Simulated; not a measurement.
Crystal: YbNi2.

```
Yb Ni
1.0
     0.00000    3.54950    3.54950
     3.54950    0.00000    3.54950
     3.54950    3.54950    0.00000
Yb Ni
2 4
Direct
  0.75000 0.75000 0.75000
  0.50000 0.50000 0.50000
  0.12500 0.62500 0.12500
  0.12500 0.12500 0.62500
  0.62500 0.12500 0.12500
  0.12500 0.12500 0.12500
```

* Program: an electronic-structure code
* Task: relaxation of cell and atoms
* Functional: PBEsol
* Dispersion: D3(BJ)
* Potentials or basis: built-in PAW
* Cutoff: 420 eV (not typed: the program's choice for these potentials)
* k mesh: 7 × 7 × 7
* Occupations: fermi-dirac, width 0.05 eV
* Spin: collinear spin, ferromagnetic start
* Starting moments: [1.0, 1.0, 1.0, 1.0, 1.0, 1.0] μB

At the start: volume 14.91 Å³/atom.

Problem. Where does the relaxation end?

Solution. It ends after 5 steps and the volume is 13.70 Å³/atom (-8.1 %); space group Fd-3m (No. 227, to 0.05 Å); moment 0.00 μB per cell.

Step by step:
| step | energy change (eV) | largest force (eV/Å) | volume (Å³) |
| --- | --- | --- | --- |
| 1 | 0.0000 | 0.0000 | 89.44 |
| 2 | -0.2407 | 0.0000 | 82.42 |
| 3 | -0.2410 | 0.0000 | 82.16 |
| 4 | -0.2410 | 0.0000 | 82.20 |
| 5 | -0.2389 | 0.0000 | 82.20 |

Final structure:
```
Yb Ni
1.0
     0.00000    3.45104    3.45104
     3.45104    0.00000    3.45104
     3.45104    3.45104    0.00000
Yb Ni
2 4
Cartesian
  5.1766 5.1766 5.1766
  3.4510 3.4510 3.4510
  2.5883 0.8628 2.5883
  2.5883 2.5883 0.8628
  0.8628 2.5883 2.5883
  0.8628 0.8628 0.8628
```

Caveat: the plane-wave basis is chosen anew once the cell has moved, so the energies of steps on either side of that aren't comparable; without U or exact exchange the f levels are misplaced, which can close gaps and shift moments and volumes; the PAW data sets come from PBE, with cores solved anew for the run's functional, which leaves a small shift of forces and pressure; the starting moments weren't kept.

Run time: the PBEsol+D3(BJ) cell relaxation behind this (6 atoms in its input) needed 2.7 min (wall time) on 2 threads of Intel Xeon at 2.5 GHz (Skylake/Cascade Lake), with a peak memory of 0.62 GiB. Command: `dft run input.yaml --threads 2 --pin off --max-ram 5632MiB --backend cpu --events-out ev --progress --plain --runs-dir out`. The host was shared with other jobs. The program was a development build.
